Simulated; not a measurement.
# YTe: equation of state

One table from this session's results is given with a row withheld; the runs are named, their logs left out.

Method: DFT PBE, scalar-relativistic.

## The starting structure

Symmetry: Fm-3m, No. 225, cubic system. The conventional cell has a = 6.095 Å, b = 6.095 Å, c = 6.095 Å, α = 90.00°, β = 90.00°, γ = 90.00°. Y (site symmetry m-3m) is surrounded by 6 Te at 3.05 Å. Around Te (site symmetry m-3m) lie 6 Y at 3.05 Å.

Structure file:

```
Y Te
1.0
     0.00000    3.04750    3.04750
     3.04750    0.00000    3.04750
     3.04750    3.04750    0.00000
Y Te
1 1
Cartesian
  0.0000 0.0000 0.0000
  3.0475 3.0475 3.0475
```

The structure is an experimental refinement, used without relaxation.

Atoms are numbered in the order of the input: Y1, Te2.

The first run:

input.yaml reads:

```yaml
crystal:
  lattice:
    - [0.0, 2.985817879, 2.985817879]
    - [2.985817879, 0.0, 2.985817879]
    - [2.985817879, 2.985817879, 0.0]
  atoms:
    - { symbol: "Y", position: [0.0, 0.0, 0.0] }
    - { symbol: Te, position: [0.5, 0.5, 0.5] }
kpoints:
  mp_grid: { grid: [12, 12, 12] }
scf:
  occupations: { method: fermi_dirac, width: 0.05 }
hamiltonian:
  xc: pbe
  pseudopotentials: { kind: all_electron, lapw: { basis_error: 0.0005 } }
output:
  forces: true
  stress: true
  eigenvalues: true
```

Started as:

```
> dft run input.yaml --threads 1 --pin off --max-ram 2048MiB --backend cpu --events-out ev --progress --plain --runs-dir out
```

Among the steps run: Volume × 0.9405, LAPW; Volume × 0.9405, PAW; Volume × 0.9405, crystal datasets; Volume × 0.97, LAPW; Volume × 0.97, PAW; Volume × 1.03, LAPW; Volume × 1.03, PAW; Volume × 1.06, LAPW; Volume × 1.06, PAW; Volume × 1.06, crystal datasets.

One table of the session follows, with a row left open; its other results are not shown here.

It belongs to the step «The equation of state». 

| method | volume (Å³/atom) | pressure (GPa) |
| --- | --- | --- |
| LAPW | 26.619 | 7.46 |
| LAPW | 27.454 | 4.76 |
| LAPW | 28.303 | 2.42 |
| LAPW | 29.152 | ? |
| LAPW | 30.001 | -1.31 |
| PAW | 26.619 | 7.45 |
| PAW | 27.454 | 4.76 |
| PAW | 28.303 | 2.41 |
| PAW | 29.152 | 0.40 |
| PAW | 30.001 | -1.32 |
| crystal datasets | 26.619 | 7.45 |
| crystal datasets | 28.303 | 2.41 |
| crystal datasets | 30.001 | -1.31 |

Estimate the missing values for LAPW, 29.152.

The run gave: pressure (GPa): 0.41. In the column «pressure (GPa)» it lies between PAW, 29.152 (0.40) and PAW, 28.303 (2.41).

Caveats from the session: Warnings in the runs' records: gradients without spin orbit, crystal datasets made.

Run times: 13 timed runs behind this (inputs of 2 atoms) took 7.3 to 41 s of wall time each (median 20 s), on one thread (processor not recorded). The program was a development build.
